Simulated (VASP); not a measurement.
# BN (F-43m) in VASP: a series of runs

The runs below take BN through single point, relaxation of cell and atoms, with LDA.

All numbers are computed with VASP 6.6.1; they aren't measurements. Logs are shortened: lines on timing, memory, paths and dates and some standing lists are left out, and cuts for length are marked.

**Measured values to compare with.**

From a printed reference work, monograph, for a bulk crystal of BN at 300 K: band gap 6.4 eV (indirect).

The runs below are set against these values where they give the same quantity.

### Step 1. The cell of the first run

It takes space group F-43m (No. 216, cubic). The conventional cell has a = 3.581 Å, b = 3.581 Å, c = 3.581 Å, α = 90.00°, β = 90.00°, γ = 90.00°. B (site symmetry -43m) has 4 N at 1.55 Å within 2.1 Å. Within 2.1 Å of N (site symmetry -43m) lie 4 B at 1.55 Å.

### Step 2. Single point, LDA

Contents of INCAR:

```
PREC = Accurate
ENCUT = 520
EDIFF = 1E-6
ISMEAR = 0
SIGMA = 0.02
LREAL = False
LASPH = True
NELM = 100
ALGO = Normal
ISIF = 2
LWAVE = False
LCHARG = False
NBANDS = 11
```

Contents of KPOINTS:

```
regular mesh
0
Gamma
  12 12 12
```

Contents of POSCAR:

```
BN
1.0
    0.0000000000      1.7902747013      1.7902747013
    1.7902747013      0.0000000000      1.7902747013
    1.7902747013      1.7902747013      0.0000000000
B N
1 1
Direct
    0.0000000000      0.0000000000      0.0000000000
    0.7500000000      0.7500000000      0.7500000000
```

Potentials or basis: VASP PAW LDA potentials, release 64 (B, N).

The run is started by

```bash
cat potpaw_LDA.64/B/POTCAR potpaw_LDA.64/N/POTCAR > POTCAR
mpirun -np 1 vasp_std > vasp.out
```

OUTCAR:

```text
PREC = Accurate
   ENCUT = 520
   EDIFF = 1E-6
   ISMEAR = 0
   LREAL = False
   LASPH = True
   NELM = 100
   ISIF = 2

 ion  position               nearest neighbor table
   1  0.000  0.000  0.000-   2 1.55   2 1.55   2 1.55   2 1.55
   2  0.750  0.750  0.750-   1 1.55   1 1.55   1 1.55   1 1.55

  LATTYP: Found a face centered cubic cell.
 ALAT       =     3.5805494026

  Lattice vectors:

 A1 = (   0.0000000000,   1.7902747013,   1.7902747013)
 A2 = (   1.7902747013,   0.0000000000,   1.7902747013)
 A3 = (   1.7902747013,   1.7902747013,   0.0000000000)

Analysis of symmetry for initial positions (statically):
=====================================================================
 Subroutine PRICEL returns:
 Original cell was already a primitive cell.

 Routine SETGRP: Setting up the symmetry group for a
 face centered cubic supercell.

 Subroutine GETGRP returns: Found 24 space group operations
 (whereof 24 operations were pure point group operations)
 out of a pool of 48 trial point group operations.

The static configuration has the point symmetry T_d .

Analysis of symmetry for dynamics (positions and initial velocities):
=====================================================================
 Subroutine PRICEL returns:
 Original cell was already a primitive cell.

 Routine SETGRP: Setting up the symmetry group for a
 face centered cubic supercell.

 Subroutine GETGRP returns: Found 24 space group operations
 (whereof 24 operations were pure point group operations)
 out of a pool of 48 trial point group operations.

The dynamic configuration has the point symmetry T_d .

 Subroutine INISYM returns: Found 24 space group operations
 (whereof 24 operations are pure point group operations),
 and found     1 'primitive' translations

----------------------------------------------------------------------------------------

                                     Primitive cell

  volume of cell :      11.4760

  direct lattice vectors                    reciprocal lattice vectors
     0.000000000  1.790274701  1.790274701    -0.279286748  0.279286748  0.279286748
     1.790274701  0.000000000  1.790274701     0.279286748 -0.279286748  0.279286748
     1.790274701  1.790274701  0.000000000     0.279286748  0.279286748 -0.279286748

  length of vectors
     2.531830763  2.531830763  2.531830763     0.483738838  0.483738838  0.483738838

  position of ions in fractional coordinates (direct lattice)
     0.000000000  0.000000000  0.000000000
     0.750000000  0.750000000  0.750000000

  ion indices of the primitive-cell ions
   primitive index   ion index
                 1           1
                 2           2

----------------------------------------------------------------------------------------

 KPOINTS: regular mesh

Automatic generation of k-mesh.
 Grid dimensions read from file:
 generate k-points for:   12   12   12

 Generating k-lattice:

  Cartesian coordinates                     Fractional coordinates (reciprocal lattice)
    -0.023273896  0.023273896  0.023273896     0.083333333  0.000000000  0.000000000
     0.023273896 -0.023273896  0.023273896     0.000000000  0.083333333  0.000000000
     0.023273896  0.023273896 -0.023273896     0.000000000  0.000000000  0.083333333

  Length of vectors
     0.040311570  0.040311570  0.040311570

  Shift w.r.t. Gamma in fractional coordinates (k-lattice)
     0.000000000  0.000000000  0.000000000

 Subroutine IBZKPT returns following result:
 ===========================================

 Found     72 irreducible k-points:

 Following reciprocal coordinates:
            Coordinates               Weight
  0.000000  0.000000  0.000000      1.000000
  0.083333  0.000000  0.000000      8.000000
  0.166667  0.000000  0.000000      8.000000
  0.250000  0.000000  0.000000      8.000000
  0.333333  0.000000  0.000000      8.000000
  0.416667  0.000000  0.000000      8.000000
[... 16 lines left out ...]
  0.500000  0.166667  0.000000     24.000000
 -0.416667  0.166667  0.000000     24.000000
 [... further k-points ...]
   k-points           NKPTS =     72   k-points in BZ     NKDIM =     72   number of bands    NBANDS=     11
   number of dos      NEDOS =    301   number of ions     NIONS =      2
   total plane-waves  NPLWV =   8000
   dimension x,y,z NGX =    20 NGY =   20 NGZ =   20
   dimension x,y,z NGXF=    40 NGYF=   40 NGZF=   40
   ions per type =               1   1
   NGX,Y,Z   is equivalent  to a cutoff of  13.13, 13.13, 13.13 a.u.
   NGXF,Y,Z  is equivalent  to a cutoff of  26.26, 26.26, 26.26 a.u.
 SYSTEM =  unknown system
   PREC   = accura    normal or accurate (medium, high low for compatibility)
   ISTART =      0    job   : 0-new  1-cont  2-samecut
   ICHARG =      2    charge: 1-file 2-atom 10-const
   ISPIN  =      1    spin polarized calculation?
   LNONCOLLINEAR =      F non collinear calculations
   LSORBIT =      F    spin-orbit coupling
   LASPH  =      T    aspherical Exc in radial PAW
   ENCUT  =  520.0 eV  38.22 Ry    6.18 a.u.   4.71  4.71  4.71*2*pi/ulx,y,z
   NELM   =    100;   NELMIN=  2; NELMDL= -5     # of ELM steps
   EDIFF  = 0.1E-05   stopping-criterion for ELM
   LREAL  =      F    real-space projection
   EDIFFG = 0.1E-04   stopping-criterion for IOM
   NSW    =      0    number of steps for IOM
   IBRION =     -1    ionic relax: 0-MD 1-quasi-New 2-CG
   NFREE  =      0    steps in history (QN), initial steepest desc. (CG)
   ISIF   =      2    stress and relaxation
   ISYM   =      2    0-nonsym 1-usesym 2-fastsym
   POTIM  = 0.5000    time-step for ionic-motion
   TEBEG  =    0.0;   TEEND  =   0.0 temperature during run
   PSTRESS=    0.0 pullay stress
   NELECT =       8.0000    total number of electrons
   NUPDOWN=      -1.0000    fix difference up-down
   EMIN   =  10.00;   EMAX   =-10.00  energy-range for DOS
   EFERMI =   0.00;   METHOD = LEGACY
   ISMEAR =     0;   SIGMA  =   0.02  broadening in eV -4-tet -1-fermi 0-gaus
   EFERMI_NEDOS =   21; number of points for ismear=-14 and -15
   IALGO  =     38    algorithm
   IMIX   =      4    mixing-type and parameters
     AMIX     =   0.40;   BMIX     =  1.00
     AMIX_MAG =   1.60;   BMIX_MAG =  1.00
  volume/ion in A,a.u.               =       5.74        38.72
  Fermi-wavevector in a.u.,A,eV,Ry     =   1.451583  2.743094 28.668736  2.107093
  Thomas-Fermi vector in A             =   2.569063
   LORBIT       =      0    0 simple, 1 ext, 2 COOP (PROOUT), +10 PAW based schemes
   GGA     = CA    functional components
   LHFCALC =     F    Hartree Fock is set to
   AEXX    =    0.0000 exact exchange contribution
   IVDW    =     0    specifies the selected vdW correction
   LEPSILON=     F    determine dielectric tensor
   LRPA    =     F    only Hartree local field effects (RPA)
 non-spin polarized calculation
 Gauss-broadening in eV      SIGMA  =   0.02
  energy-cutoff  :      520.00
  volume of cell :       11.48
 maximum number of plane-waves:       331
   NGX =  9   NGY =  9   NGZ =  9

 number of electron       7.9999999 magnetization

 Free energy of the ion-electron system (eV)
  ---------------------------------------------------
  ext. energy  EPLUGINS =         0.00000000
  ---------------------------------------------------
  free energy    TOTEN  =       -19.41381623 eV

  energy without entropy =      -19.41381623  energy(sigma->0) =      -19.41381623

 E-fermi :   7.8573     XC(G=0): -13.2435

 val. band max:        7.7524879896   @ k =   0.0000   0.0000   0.0000
 cond. band min:      12.1295792987   @ k =   0.5000   0.5000   0.0000
 fundamental gap:      4.3770913091
 Fermi energy:         7.8572765782

 k-point     1 :       0.0000    0.0000    0.0000
  band No.  band energies     occupation
      1     -12.6461      2.00000
      2       7.7525      2.00000
      3       7.7525      2.00000
      4       7.7525      2.00000
      5      16.5712      0.00000
      6      16.5712      0.00000
      7      16.5712      0.00000
      8      18.6624      0.00000
      9      32.7882      0.00000
     10      35.8960      0.00000
     11      35.8960      0.00000

 k-point     2 :       0.0833    0.0000    0.0000
  band No.  band energies     occupation
      1     -12.4725      2.00000
      2       6.8293      2.00000
      3       7.5644      2.00000
      4       7.5644      2.00000
      5      16.8407      0.00000
      6      16.8548      0.00000
      7      16.8548      0.00000
      8      19.1749      0.00000
      9      32.4634      0.00000
     10      33.5062      0.00000
     11      33.5062      0.00000

 k-point     3 :       0.1667    0.0000    0.0000
  band No.  band energies     occupation
      1     -11.9579      2.00000
      2       4.6979      2.00000
      3       7.1084      2.00000
      4       7.1084      2.00000
      5      17.2758      0.00000
      6      17.5097      0.00000
      7      17.5097      0.00000
      8      20.3964      0.00000
      9      31.7639      0.00000
     10      31.9099      0.00000
     11      31.9099      0.00000

 k-point     4 :       0.2500    0.0000    0.0000
  band No.  band energies     occupation
      1     -11.1235      2.00000
      2       2.1839      2.00000
      3       6.5844      2.00000
      4       6.5844      2.00000
      5      17.6826      0.00000
      6      18.1279      0.00000
      7      18.1279      0.00000
      8      21.6133      0.00000
      9      31.2070      0.00000
     10      31.4989      0.00000
     11      31.4989      0.00000
[... 239 lines left out ...]
 k-point    22 :       0.4167    0.1667    0.0000
  band No.  band energies     occupation
      1      -9.0929      2.00000
      2      -0.5830      2.00000
      3       4.5602      2.00000
      4       4.6933      2.00000
      5      16.2867      0.00000
      6      20.4367      0.00000
      7      20.7271      0.00000
      8      21.7047      0.00000
      9      28.2137      0.00000
     10      34.2881      0.00000
     11      36.4198      0.00000

 k-point    23 :       0.5000    0.1667    0.0000
  band No.  band energies     occupation
      1      -8.0552      2.00000
      2      -2.2218      2.00000
      3       3.9570      2.00000
      4       4.7708      2.00000
      5      16.6298      0.00000
      6      20.4248      0.00000
      7      20.4703      0.00000
      8      23.0123      0.00000
      9      28.5674      0.00000
     10      34.4648      0.00000
     11      35.5976      0.00000

 k-point    24 :      -0.4167    0.1667    0.0000
  band No.  band energies     occupation
      1      -7.8505      2.00000
      2      -2.5127      2.00000
      3       3.5403      2.00000
      4       5.0978      2.00000
      5      17.0814      0.00000
      6      20.0651      0.00000
      7      20.2957      0.00000
      8      23.6473      0.00000
      9      28.8499      0.00000
     10      33.2892      0.00000
     11      34.7271      0.00000

 [... further k-points ...]

------------------------ aborting loop because EDIFF is reached ----------------------------------------

  FORCE on cell =-STRESS in cart. coord.  units (eV):
  Direction    XX          YY          ZZ          XY          YZ          ZX
  --------------------------------------------------------------------------------------
  -------------------------------------------------------------------------------------
  Total        0.0729612      0.0729612      0.0729612      0.0000000      0.0000000     -0.0000000
  in kB       10.1862368     10.1862368     10.1862368      0.0000000      0.0000000     -0.0000000
  external PRESSURE =      10.1862368 kB  Pullay stress =       0.0000000 kB

 VOLUME and BASIS-vectors are now :
 -----------------------------------------------------------------------------
  energy-cutoff  :      520.00
  volume of cell :       11.48
      direct lattice vectors                 reciprocal lattice vectors
     0.000000000  1.790274701  1.790274701    -0.279286748  0.279286748  0.279286748
     1.790274701  0.000000000  1.790274701     0.279286748 -0.279286748  0.279286748
     1.790274701  1.790274701  0.000000000     0.279286748  0.279286748 -0.279286748

 POSITION                                       TOTAL-FORCE (eV/Angst)
 -----------------------------------------------------------------------------------
      0.00000      0.00000      0.00000        -0.000000     -0.000000     -0.000000
      2.68541      2.68541      2.68541         0.000000      0.000000      0.000000
 -----------------------------------------------------------------------------------
    total drift:                                0.000000      0.000000      0.000000

  FREE ENERGIE OF THE ION-ELECTRON SYSTEM (eV)
  ---------------------------------------------------
  free  energy   TOTEN  =       -19.4138162313 eV

  energy  without entropy=      -19.4138162313  energy(sigma->0) =      -19.41381623
```

Run time: 6.2 s. Hardware: 1 thread of Intel Xeon 6975P-C (Granite Rapids), shared host; peak memory 0.11 GiB.

Results:

| Property | Result |
| --- | --- |
| Free energy | -19.4138 eV |
| Pressure | 1.0 GPa |
| Band gap on the k mesh | 4.38 eV, indirect (least direct gap 8.82 eV) |

(Part 1 of 2 ends here.)
